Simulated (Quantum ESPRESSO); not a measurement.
A calculation with Quantum ESPRESSO 7.5 of LuP (native input, structure typed inline):

pw.in

```
&CONTROL
  calculation = 'scf'
  prefix = 'pwscf'
  outdir = './tmp'
  pseudo_dir = './pseudo'
  tprnfor = .true.
  tstress = .true.
  disk_io = 'nowf'
/
&SYSTEM
  ibrav = 0
  nat = 2
  ntyp = 2
  ecutwfc = 55
  ecutrho = 440
  nbnd = 22
  occupations = 'smearing'
  smearing = 'fd'
  degauss = 0.00367493
/
&ELECTRONS
  conv_thr = 4d-10
  electron_maxstep = 120
  mixing_beta = 0.5
/
ATOMIC_SPECIES
Lu   174.9668 Lu.paw.z_25.atompaw.wentzcovitch.v1.2.upf
P     30.9738 P.pbe-n-rrkjus_psl.1.0.0.UPF
CELL_PARAMETERS angstrom
   0.0000000000    2.7618574834    2.7618574834
   2.7618574834    0.0000000000    2.7618574834
   2.7618574834    2.7618574834    0.0000000000
ATOMIC_POSITIONS crystal
Lu     0.0000000000    0.0000000000    0.0000000000
P      0.5000000000    0.5000000000    0.5000000000
K_POINTS automatic
8 8 8 0 0 0
```

Potentials or basis: SSSP 1.3 efficiency PBE.

Run with:

```sh
$ OMP_NUM_THREADS=1 pw.x -in pw.in > pw.out
```

The cell comes from a database or a generator and needn't be the stable form of this composition.

**Question.** Write the same calculation in another form: ASE script, structure from a P1 CIF.

**Answer.** As run:

The input run.py:

```python
import numpy as np
from ase.calculators.espresso import Espresso, EspressoProfile
from ase.io import read

atoms = read('LuP.cif')

input_data = {
    'control': {'calculation': 'scf', 'prefix': 'pwscf', 'outdir': './tmp', 'tprnfor': True, 'tstress': True, 'disk_io': 'nowf'},
    'system': {'ecutwfc': 55.0, 'ecutrho': 440.0, 'nbnd': 22, 'occupations': 'smearing', 'smearing': 'fd', 'degauss': 0.00367493},
    'electrons': {'conv_thr': 4e-10, 'electron_maxstep': 120, 'mixing_beta': 0.5},
}
pseudopotentials = {'Lu': 'Lu.paw.z_25.atompaw.wentzcovitch.v1.2.upf', 'P': 'P.pbe-n-rrkjus_psl.1.0.0.UPF'}
profile = EspressoProfile(command='pw.x', pseudo_dir='pseudo')
dft = Espresso(profile=profile, input_data=input_data, pseudopotentials=pseudopotentials, kpts=(8, 8, 8), koffset=(0, 0, 0))
atoms.calc = dft

print(f'energy {atoms.get_potential_energy():.8f} eV')
print('forces (eV/A)')
print(np.round(atoms.get_forces(), 6))
print('stress (eV/A^3, Voigt)')
print(np.round(atoms.get_stress(), 8))
print(f'Fermi level {dft.get_fermi_level():.4f} eV')
```

LuP.cif

```cif
data_LuP
_cell_length_a 3.90585631
_cell_length_b 3.90585631
_cell_length_c 3.90585631
_cell_angle_alpha 60.00000000
_cell_angle_beta 60.00000000
_cell_angle_gamma 60.00000000
_space_group_name_H-M_alt 'P1'
_space_group_name_Hall 'P 1'
_space_group_IT_number 1
loop_
_space_group_symop_operation_xyz
'x,y,z'
loop_
_atom_site_label
_atom_site_type_symbol
_atom_site_symmetry_multiplicity
_atom_site_Wyckoff_symbol
_atom_site_fract_x
_atom_site_fract_y
_atom_site_fract_z
_atom_site_occupancy
Lu1 Lu 1 a 0.0000000000 0.0000000000 0.0000000000 1
P1 P 1 a 0.5000000000 0.5000000000 0.5000000000 1
```

Potentials or basis: SSSP 1.3 efficiency PBE.

Launch:

```sh
$ OMP_NUM_THREADS=1 python run.py
```

Both were run:

|  | native input, structure typed inline | ASE script, structure from a P1 CIF |
| --- | --- | --- |
| Pressure | 0.1 GPa | 0.1 GPa |
| Band gap on the k mesh | none (metal or under the smearing width) | none (metal or under the smearing width) |

Keys that steer only the numerical path or the files written may differ.

Run times: of two timed runs behind this (PBE single point; inputs of 2 atoms), the shorter needed 42 s of wall time and the longer 64 s, on one thread of Intel Xeon 6975P-C (Granite Rapids). The hosts were shared with other jobs, which can slow a run.
